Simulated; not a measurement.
## FeCo (Cmmm): electronic heat capacity from the density of states

Level of theory: DFT PBE, scalar-relativistic, plane waves, PAW.

Settings: cutoff 420 eV, Γ-centred mesh 18×18×10 on the computed 2-atom cell, Gaussian smearing of 0.10 eV; collinear spin from starting moments 2.89 2.04 μB.

Relaxed cell: Cmmm, a = 2.828 Å, b = 4.040 Å, c = 4.005 Å, α = 90.00°, β = 90.00°, γ = 90.00°, 2 atoms in the primitive cell. Whether it is the stable form of this composition wasn't checked.

The density of states at the Fermi level is 1.562 states/eV in the cell of 2 atoms (1 formula unit; both spins, tetrahedra on a 27×27×15 mesh). The run ends with a moment of 4.37 μB a cell (largest on a site 2.63 μB), and the figure is for this state; a paramagnetic sample can have a quite different one. Another magnetic order, if the compound takes it, can change N(E_F) and the shape of the cell a good deal.

Question: What Sommerfeld coefficient does this give?

Answer: Per formula unit N(E_F) = 1.562 states/eV. γ = (π²/3) k_B² N(E_F) N_A = 2.357 mJ/(mol K²) per state/eV, so γ = 3.7 mJ/(mol K²), a mole of formula units. This is the bare band result: a measured γ of the same phase and magnetic order is as a rule larger by a factor 1 + λ from phonons and spin fluctuations. N(E_F) at one energy is sensitive to the mesh where the density of states has sharp peaks.

Only parallel moments were tried here.

Only this magnetic start was tried.

Cost: a run of the calculation behind this (2 atoms in its input, 2 SCF iterations) needed 3 min (wall time) on one thread of AMD EPYC 7R43 (Zen 3), with a peak memory of 0.93 GiB. The command was `dft run input.yaml --threads 1 --pin off --max-ram 2560MiB --backend cpu --events-out ev --progress --plain --runs-dir out`. The host was shared, so the time is rough. The program was a development build.
